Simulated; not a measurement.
**BaAu₂, one cell by several methods**

```
Ba Au
1.0
     4.80400    0.00000    0.00000
    -2.40200    4.16039    0.00000
     0.00000    0.00000    4.11900
Ba Au
1 2
Direct
  0.00000 0.00000 0.00000
  0.33333 0.66667 0.50000
  0.66667 0.33333 0.50000
```

Atom numbers follow the list: Ba1, Au2, Au3.

The cell is COD entry 1510358, as deposited and not checked against the literature; nothing was relaxed.

Spin–orbit coupling is left out, though it moves levels of the heavy atoms by tenths of an eV or more.

All numbers are computed: DFT, PBE, PAW with the program's default frozen-core files, scalar-relativistic; DFT, PBE, all-electron PAW with datasets made for the crystal, scalar-relativistic; DFT, PBE, all-electron LAPW, scalar-relativistic.

For PAW: a Γ-centred 9×9×9 k mesh, Fermi–Dirac smearing of 0.03 eV, cutoff 420 eV, no spin polarisation. The crystal-made all-electron datasets (AE datasets) take a cutoff of 260 eV at this cell. LAPW targets a basis error of 1 meV/atom. The runs share mesh, smearing and spin set-up. Plane-wave (PAW) pressures include the program's estimate of the Pulay term.

Stress and pressure are positive in compression.

No spin–orbit coupling: at heavy atoms the gradients can be off by tens of per cent for that reason.

In a metal, gradients converge slowly with the k mesh: the values move by tens of per cent from one mesh to another, at times in sign, so only the comparison on one mesh counts.

Levels count from the Fermi level.

| quantity | PAW | AE datasets | LAPW |
| --- | --- | --- | --- |
| pressure (GPa) | 3.14 | 3.14 | 3.14 |
| stress xx (GPa) | 3.39 | 3.39 | 3.39 |
| stress zz (GPa) | 2.63 | 2.63 | 2.63 |
| highest filled level at M (eV) | -1.850 | -1.850 | -1.850 |
| lowest empty level at M (eV) | 1.866 | 1.866 | 1.866 |
| highest filled level at Γ (eV) | -3.429 | -3.428 | -3.428 |
| lowest empty level at Γ (eV) | 1.056 | 1.056 | 1.056 |
| highest filled level at L (eV) | -1.460 | -1.461 | -1.461 |
| lowest empty level at L (eV) | 0.084 | 0.084 | 0.084 |
| field gradient Vzz at Ba1 (10²¹ V/m²) | 0.66 | 0.65 | – |
| field gradient Vzz at Au2 (10²¹ V/m²) | 23.58 | 24.02 | – |

PAW's pressure differs from the LAPW value by about 0.01 GPa or less. Datasets made for the crystal and LAPW share parts of one code, so their agreement isn't an independent check.

Timing: 3 timed runs behind this (inputs of 3 atoms) took 38 s to 2.2 min of wall time each, on one thread (processor not recorded). Launch command: `dft run input.yaml --threads 1 --pin off --max-ram 3072MiB --backend cpu --events-out ev --progress --plain --runs-dir out`. The program was a development build.
